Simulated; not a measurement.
Level of theory: DFT PBE, scalar-relativistic, plane waves, PAW.

Cutoff 420 eV; k points 15×15×15 on the computed 2-atom cell (Γ-centred); Gaussian smearing, width 0.10 eV; no spin polarisation.

Structure with the computed forces (eV/Å) in the last three columns:

```xyz
2
Lattice="1.8426 1.0638 3.3263 -1.8426 1.0638 3.3263 0.0000 -2.1277 3.3263" Properties=species:S:1:pos:R:3:forces:R:3 pbc="T T T" pressure_GPa=0.83
P     0.0000    0.0000    7.7539    0.0000    0.0000   -0.3770
As    0.0000    0.0000    2.2700    0.0000    0.0000    0.3770
```

Stress tensor (GPa, compression positive):

```
0.23 0.00 0.00
0.00 0.23 0.00
0.00 0.00 2.02
```

Timing: the PBE single point behind this (2 atoms in its input) took 21 s (wall time) on one thread (processor not recorded). The program was a development build.
